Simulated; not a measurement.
## HgTe: the change of energy less free atoms and pressure with volume scale

Results calculated with an electronic-structure code, not measured. Periodic Kohn-Sham DFT of a crystal at fixed atoms, scaled to volume_scale times the given cell; pressure positive in compression, energy less spherical unpolarised free atoms, largest_vzz the field gradient of largest size among the nuclei.

The cell before it is scaled or strained (space group Fm-3m, No. 225):
```
CELL_PARAMETERS angstrom
0.00000 2.92150 2.92150
2.92150 0.00000 2.92150
2.92150 2.92150 0.00000
ATOMIC_POSITIONS crystal
Hg 0.00000 0.00000 0.00000
Te 0.50000 0.50000 0.50000
```

Settings of every row: method all-electron LAPW; functional PBEsol; relativity scalar; k mesh 12x12x12; filling fermi-dirac; smearing width 0.08 eV; basis error target 1 meV/atom; nucleus gaussian.

Atom start moment: 0 on all atoms.

Limits: no spin-orbit coupling on heavy atoms.

| row | volume scale | V (Å³/atom) | energy less free atoms (eV/atom) | pressure (GPa) |
| --- | --- | --- | --- | --- |
| 1 | 0.94 | 23.439 | -1.9855 | 12.471 |
| 2 | 0.96 | 23.938 | -2.0206 | 10.087 |
| 3 | 0.98 | 24.437 | -2.0486 | 7.962 |
| 4 | 0.99 | 24.686 | -2.0602 | 6.988 |
| 5 | 1 | 24.935 | -2.0704 | 6.068 |
| 6 | 1.01 | 25.185 | -2.0791 | 5.2 |
| 7 | 1.02 | 25.434 | -2.0866 | 4.382 |
| 8 | 1.04 | 25.933 | ? | ? |
| 9 | 1.06 | 26.432 | -2.1046 | 1.542 |

Question: what energy less free atoms and pressure should row 8 give?

Worked fit of energy less free atoms. Take u = (V_r/V)^(2/3) − 1 with V_r = 24.81 Å³ an atom, which is twice the finite (Eulerian) strain; such expansions in the strain, on which the Birch-Murnaghan equation of state is built, carry the rest volume and the bulk modulus. The shown rows have u = 0.03862, 0.02414, 0.01015, 0.00335, -0.00334, -0.00995, -0.01642, -0.04134. Least squares give energy less free atoms = −2.06545 + 1.515 × u + 14.067 × u² + 7.9 × u³ eV/atom; a parabola predicts inner rows, each left out in turn, worse (root mean square 0.00013 against 4.8e-05 eV/atom). All shown rows lie on it to the printed digit. The withheld row has u = -0.02908, so the fit gives −2.06545 + 1.515 × (-0.02908) + 14.067 × (-0.02908)² + 7.9 × (-0.02908)³ = -2.0978 eV/atom.

The calculation gave -2.0978 eV/atom. The fit meets it to the printed digit.

Worked fit of pressure. Take u = (V_r/V)^(2/3) − 1 with V_r = 24.81 Å³ an atom, which is twice the finite (Eulerian) strain; such expansions in the strain, on which the Birch-Murnaghan equation of state is built, carry the rest volume and the bulk modulus. The shown rows have u = 0.03862, 0.02414, 0.01015, 0.00335, -0.00334, -0.00995, -0.01642, -0.04134. Least squares give pressure = 6.5238 + 137.275 × u + 419.74 × u² + 341 × u³ GPa; a parabola predicts inner rows, each left out in turn, worse (root mean square 0.0055 against 0.0015 GPa). The rows lie off it by 0.000, 0.000, 0.001, 0.000, -0.002, 0.001, 0.001, 0.000. The withheld row has u = -0.02908, so the fit gives 6.5238 + 137.275 × (-0.02908) + 419.74 × (-0.02908)² + 341 × (-0.02908)³ = 2.878 GPa.

The calculation gave 2.88 GPa. The fit lies 0.002 GPa (0.018 % of the column's range) below it; its largest miss of a shown row is 0.002 GPa.

Cost: 9 timed runs behind this (inputs of 2 atoms) took 31 to 39 s of wall time each (median 33 s), on one thread of Arm Neoverse V1 or Intel Xeon 6975P-C (Granite Rapids). Launch command: `dft run input.yaml --threads 1 --pin off --max-ram 3072MiB --backend cpu --events-out ev --progress --plain --runs-dir out`. The hosts were shared, so the times are rough. The program was a development build.
